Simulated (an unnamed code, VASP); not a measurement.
One calculation of HgSe, two programs

Contents of INCAR:

```
PREC     = Accurate       # precision mode
ENCUT    = 520            # plane-wave cutoff, eV
EDIFF    = 1E-6           # SCF threshold, eV
ISMEAR   = -1             # smearing method
SIGMA    = 0.05           # smearing width, eV
LREAL    = F              # projectors in reciprocal space
LASPH    = T              # aspherical terms in the spheres
NELM     = 80             # most SCF steps
ALGO     = Normal         # electronic algorithm
ISIF     = 2              # what is computed and relaxed
LWAVE    = F              # write WAVECAR
LCHARG   = F              # write CHGCAR
GGA      = PE             # functional
NBANDS   = 16             # bands
```

The input KPOINTS:

```
Automatic mesh
0
Gamma
  8 8 8
```

File POSCAR:

```
HgSe
1.0
    0.0000000000      3.0390000000      3.0390000000
    3.0390000000      0.0000000000      3.0390000000
    3.0390000000      3.0390000000      0.0000000000
Hg Se
1 1
Direct
    0.0000000000      0.0000000000      0.0000000000
    0.7500000000      0.7500000000      0.7500000000
```

Contents of KPOINTS_OPT:

```
path GXWKGLUWLK,UX
20
line-mode
reciprocal
 0.0000000000  0.0000000000  0.0000000000  G
 0.5000000000  0.0000000000  0.5000000000  X

 0.5000000000  0.0000000000  0.5000000000  X
 0.5000000000  0.2500000000  0.7500000000  W

 0.5000000000  0.2500000000  0.7500000000  W
 0.3750000000  0.3750000000  0.7500000000  K

 0.3750000000  0.3750000000  0.7500000000  K
 0.0000000000  0.0000000000  0.0000000000  G

 0.0000000000  0.0000000000  0.0000000000  G
 0.5000000000  0.5000000000  0.5000000000  L

 0.5000000000  0.5000000000  0.5000000000  L
 0.6250000000  0.2500000000  0.6250000000  U

 0.6250000000  0.2500000000  0.6250000000  U
 0.5000000000  0.2500000000  0.7500000000  W

 0.5000000000  0.2500000000  0.7500000000  W
 0.5000000000  0.5000000000  0.5000000000  L

 0.5000000000  0.5000000000  0.5000000000  L
 0.3750000000  0.3750000000  0.7500000000  K

 0.6250000000  0.2500000000  0.6250000000  U
 0.5000000000  0.0000000000  0.5000000000  X
```

File input.yaml:

```yaml
crystal:
  lattice:
    - [0.0, 3.039, 3.039]
    - [3.039, 0.0, 3.039]
    - [3.039, 3.039, 0.0]
  atoms:
    - { symbol: Hg, position: [0.0, 0.0, 0.0] }
    - { symbol: Se, position: [0.75, 0.75, 0.75] }
hamiltonian:
  xc: pbe
  pseudopotentials: { kind: paw }
kpoints:
  mp_grid: { grid: [8, 8, 8] }
  band_path:
    path:
      - [[0.0, 0.0, 0.0], [0.5, 0.0, 0.5], [0.5, 0.25, 0.75], [0.375, 0.375, 0.75], [0.0, 0.0, 0.0], [0.5, 0.5, 0.5], [0.625, 0.25, 0.625], [0.5, 0.25, 0.75], [0.5, 0.5, 0.5], [0.375, 0.375, 0.75]]
      - [[0.625, 0.25, 0.625], [0.5, 0.0, 0.5]]
    npoints: 14
scf:
  occupations: { method: fermi_dirac, width: 0.05 }
  n_extra_bands: 6
output:
  forces: true
  stress: true
  eigenvalues: true
  fatbands: false
  write_density: true
  write_potential: true
  elf: true
  volumetric_format: npy
```

Alike in both runs: task band structure; functional PBE; k mesh 8 × 8 × 8; occupations fermi-dirac, width 0.05 eV; no spin polarisation.

```csv
,VASP,unnamed code
version,VASP 6.6.1,unnamed code
potentials or method,"VASP PAW PBE potentials, release 54 (Hg, Se)",unnamed-code PAW
plane-wave cutoff (eV),520,420
valence electrons in the cell,18,36
```

The unnamed code gave:

```
gap on the k mesh at the Fermi level (eV) : none
pressure (GPa)                            : 4.7
```

Task: Which values does VASP return?

Result: gap on the k mesh at the Fermi level (eV): none; pressure (GPa): 5.0.

A gap of «none» marks a metal or a gap that the smearing closes. With one functional, cell and mesh, what is left measures potentials, basis and numerics. The two sets of potentials don't hold the same shells in valence.

Caveats: spin-orbit coupling is left out, which moves the levels of the heavy elements.

Time and hardware:

|  | VASP | unnamed code |
| --- | --- | --- |
| wall time | not given | 8.4 s |
| run on | 1 core | 2 threads |
| processor | Intel Xeon 6975P-C (Granite Rapids) | Intel Xeon at 2.5 GHz (Skylake/Cascade Lake) |
| launch command | `mpirun -np 1 vasp_std > vasp.out` | `dft run input.yaml --threads 2 --pin off --max-ram 5632MiB --backend cpu --events-out ev --progress --plain --runs-dir out` |

Each run was timed once on a shared host, so it is rough. A run may also have computed things that aren't shown. The unnamed code was a development build.
